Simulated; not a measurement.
Write the native input for the program that does the following.

```
Task                                : band structure
Functional                          : PBE
Potentials or basis                 : built-in PAW
Cutoff                              : 420 eV (not typed: the program's choice for these potentials)
k mesh                              : 7 × 4 × 7
Occupations                         : fermi-dirac, width 0.05 eV
Spin                                : spin-orbit coupling, no magnetisation
Path                                : [["G", "X", "S", "Y", "G", "Z", "U", "R", "T", "Z"], ["Y", "T"], ["U", "X"], ["S", "R"]]
Points for each segment of the path : 14
```

The system is GaAs.

```xyz
2
Lattice="2.6751 0.0000 0.0000 0.0000 5.2695 0.0000 0.0000 0.0000 2.8221" Properties=species:S:1:pos:R:3 pbc="T T T"
As    0.0000    0.0000    0.0017
Ga    0.0000    2.6347    1.8326
```

Measurements of this composition are mostly on another form, of space group No. 216.

These files were run (other wordings do the same):

input.yaml

```yaml
crystal:
  lattice:
    - [2.675063, 0.0, 0.0]
    - [0.0, 5.269478, 0.0]
    - [0.0, 0.0, 2.8221]
  atoms:
    - { symbol: As, position: [0.0, 0.0, 0.000613] }
    - { symbol: Ga, position: [0.0, 0.5, 0.649387] }
hamiltonian:
  xc: pbe
  pseudopotentials: { kind: paw_fr }
magnetization:
  noncollinear: true
  spin_orbit: true
kpoints:
  mp_grid: { grid: [7, 4, 7] }
  band_path:
    path:
      - [[0.0, 0.0, 0.0], [-0.5, 0.0, 0.0], [-0.5, 0.0, -0.5], [0.0, 0.0, -0.5], [0.0, 0.0, 0.0], [0.0, -0.5, 0.0], [-0.5, -0.5, 0.0], [-0.5, -0.5, -0.5], [0.0, -0.5, -0.5], [0.0, -0.5, 0.0]]
      - [[0.0, 0.0, -0.5], [0.0, -0.5, -0.5]]
      - [[-0.5, -0.5, 0.0], [-0.5, 0.0, 0.0]]
      - [[-0.5, 0.0, -0.5], [-0.5, -0.5, -0.5]]
    npoints: 14
scf:
  occupations: { method: fermi_dirac, width: 0.05 }
  n_extra_bands: 6
output:
  forces: true
  stress: true
  eigenvalues: true
  fatbands: false
```

Potentials or basis: built-in PAW.

The run is started by

```bash
$ dft run input.yaml --threads 2 --pin off --max-ram 5632MiB --backend cpu --events-out ev --progress --plain --runs-dir out
```

It gave:

```
Pressure               : 0.1 GPa
Largest force          : 0.010 eV/Å
Band gap on the k mesh : none (metal or under the smearing width)
```

Run time: 12 s on 2 threads of Intel(R) Xeon(R) Platinum 8488C (Sapphire Rapids) (shared host), peak memory 0.58 GiB.
